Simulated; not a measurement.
# Debugging a calculation of Ti₂C

Intended: Ti₂C, PBE, plane waves and PAW. The input:

```yaml
crystal:
  lattice:
    - [1.540698181, 0.8895225095, 4.8137698526]
    - [-1.540698181, 0.8895225095, 4.8137698526]
    - [0.0, -1.779045019, 4.8137698526]
  atoms:
    - { symbol: Ti, position: [0.24549783, 0.24549783, 0.24549783] }
    - { symbol: Ti, position: [0.75450217, 0.75450217, 0.75450217] }
    - { symbol: C, position: [0.5, 0.5, 0.5] }
basis:
  ecutwfc: 420
kpoints:
  mp_grid: { grid: [18, 18, 18] }
hamiltonian:
  xc: pbe
scf:
  occupations: { method: fixed }
output:
  forces: true
  stress: true
  eigenvalues: true
```

Command:

```bash
dft run input.yaml --threads 1 --pin off --max-ram 2560MiB --backend cpu --events-out ev --progress --plain --runs-dir out
```

The program printed (HF is the Harris–Foulkes energy, dr2 the density residual in eV):

```text
basis.fft_grid_basis auto: the FFT boxes are laid along the combinations [[1, 0, -1], [0, 1, -1], [0, 0, 1]] of the cell's own vectors, 3.081, 3.081 and 5.132 Å long. The dense box has 24×24×36 points. Along the cell's own vectors, as sized, it would have 36×36×36, 2.25 times as many. Of the 12 symmetry operations that the crystal satisfies within crystal.symmetry.tolerance (time reversal apart …
Pseudopotential: Ti, paw, valence charge 12, recommended cutoff 420 eV (normal)
Pseudopotential: C, paw, valence charge 4, recommended cutoff 420 eV (normal)
Crystal: 3 atoms, lattice volume = 39.583 Å³
Basis set: ecut = 420 eV, 785 PW (Γ), FFT grids on a1−a3, a2−a3, a3, exchange–correlation on 48×48×72 points (8 copies of the dense FFT grid, shifted against one another)
Bands: 18, of which v1, the nominal top of the filled ones, is band 14 counted from 1 (13 counted from 0)
Symmetry: 12 space group operations
Space group: R-3m (ITA 166), of the structure as read, at distance tolerance 3.4e-5 Å
k-points: 580 of 5832
Initial density: superposition of atomic densities, corrected by the library's trained network
SCF iter   1: HF=-5252.180409 eV  Δρ=9.75e-3  dr2=5.02e-2
SCF iter   2: HF=-5252.171598 eV  Δρ=6.58e-3  dr2=2.93e-2
SCF iter   3: HF=-5252.166825 eV  Δρ=3.46e-3  dr2=5.68e-3
SCF iter   4: HF=-5252.165919 eV  Δρ=1.24e-3  dr2=4.25e-4
SCF iter   5: HF=-5252.165916 eV  Δρ=4.89e-4  dr2=3.49e-5
SCF iter   6: HF=-5252.165943 eV  Δρ=5.25e-5  dr2=5.28e-7
SCF iter   7: F=-5252.165943 eV  HF=-5252.165943 eV  Δρ=6.86e-6  dr2=7.36e-9
WARN: a fill by count may have filled part of one level: at k-index 0 the highest filled band, 13.807048 eV, and the lowest empty band, 13.807048 eV, stand 1.776e-15 eV apart, within the solve's uncertainty, 3.162e-4 eV. If they are one level, whatever splits it, however little, can move the result …
SCF 1 converged in 7 iterations: F = -5252.165943 eV  dr2 = 7.36e-9
SCF converged after 7 iterations
Free energy (F): -5252.165943 eV
E sigma→0 (E₀):  -5252.165943 eV
Fermi energy:    13.962958 eV
--- Forces (eV/Å), atoms counted from 1 ---
  atom   1  Ti     0.00000000    -0.00000000     0.09563308
  atom   2  Ti     0.00000000     0.00000000    -0.09563308
  atom   3  C      0.00000000     0.00000000     0.00000000
--- Stress (GPa, compression-positive) ---
        0.448655       0.000000       0.000000
        0.000000       0.448655      -0.000000
        0.000000      -0.000000       1.144573
  P = ⅓ Tr σ = 0.6806 GPa (6.806 kbar)
```

Task: The run finished without an error. What is wrong all the same?

Result: The fault is fixed occupations on a metal. Bands cross the Fermi level, so no fixed count of filled bands holds at every k-point. The cure is a smearing.

The change to the input:

```diff
 scf:
-  occupations: { method: fixed }
+  occupations: { method: gaussian, width: 0.1 }
```

The mended run converges, with a pressure of 0.55 GPa, a largest force of 0.003 eV/Å, no gap. The faulty run's energy lay 22.1 meV per atom higher. The faulty run also carried warnings: band overlap at count; metallic iterate.

The mended run took 27 s on 1 thread of Arm Neoverse V1, with other jobs on the host, peak memory 0.57 GiB.